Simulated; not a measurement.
Runs of the program on TiSi. It takes space group Amm2 (No. 38, orthorhombic). Conventional cell: a = 3.799 Å, b = 3.613 Å, c = 4.279 Å, α = 90.00°, β = 90.00°, γ = 90.00°. Ti (site symmetry mm2) has 8 Si at 2.62 to 2.90 Å and 4 Ti at 2.80 Å as nearest neighbours. Si (site symmetry mm2) has 8 Ti at 2.62 to 2.90 Å and 4 Si at 2.80 Å as nearest neighbours. The cell comes from a database or a generator and needn't be the stable form of this composition.

```csv
task,level,U,cell,k mesh,cutoff (eV),q mesh,points for each segment of the path,hubbard projectors,double counting,mesh quality,gap on the mesh (eV),pressure (GPa),largest force (eV/Å)
single point,r2SCAN50,-,as given,4 × 5 × 5,500,-,-,-,-,coarse,none,-,0.03
phonons,PBEsol,-,as given,6 × 8 × 8,420,2 × 2 × 2,8,-,-,not flagged,none,-,-
band structure,HSE03,-,as given,4 × 5 × 5,420,-,4,-,-,coarse,none,-,0.02
relaxation of cell and atoms,BLYP+D4,-,relaxed,7 × 10 × 10,420,-,-,-,-,not flagged,none,0.0,-
band structure,r2SCAN,-,as given,7 × 10 × 10,500,-,14,-,-,not flagged,none,-2.0,0.05
band structure,BLYP,-,as given,7 × 10 × 10,420,-,14,-,-,not flagged,none,5.9,0.03
single point,PBEsol+U,Ti d U = 5 eV,as given,7 × 10 × 10,420,-,-,ortho-atomic (the default),fll (the default),not flagged,none,4.9,(a)
band structure,HSE06,-,as given,6 × 6 × 6,420,-,4,-,-,coarse,none,-,(b)
```

Alike in all rows: potentials or basis built-in PAW; no spin polarisation; smearing fermi-dirac 0.05 eV.

Task: Estimate the missing entries.

Result: (a) 0.08; (b) 0.04.

Caveats: some runs use coarse meshes; the PAW data sets come from PBE, with cores solved anew for the run's functional, which leaves a small shift of forces and pressure; the potentials were made for another functional, which shifts forces and pressure (some runs); some modes are imaginary (some runs); the plane-wave basis is chosen anew once the cell has moved, so the energies of steps on either side of that aren't comparable (some runs); pairwise dispersion overbinds metals, which lowers pressure and volume (some runs); U without spin polarisation on a metal has little footing (some runs); the U is typed as a test and isn't derived for this compound (some runs).

A k mesh can miss the band edges.

A gap of «none» marks a metal or a gap under the smearing width.

Not every run made on this cell is shown here.

Time and hardware: 8 timed runs behind this took 5.4 to 61 s of wall time each (median 17 s), on 2 threads of various AMD EPYC and Arm Neoverse processors, plus one NVIDIA H100 GPU for 3 of the runs. Of these: PBEsol+U single point (2 atoms), 5.4 s on 2 threads; BLYP band structure (2 atoms), 5.4 s on 2 threads; BLYP+D4 cell relaxation (2 atoms), 17 s on 2 threads; HSE03 band structure (2 atoms), 18 s on one NVIDIA H100 GPU, with 2 threads; HSE06 band structure (2 atoms), 58 s on one NVIDIA H100 GPU, with 2 threads; PBEsol phonon run, 61 s on 2 threads. The times give a sense of scale, and aren't a controlled comparison. The hosts were shared with other jobs. The program was a development build.
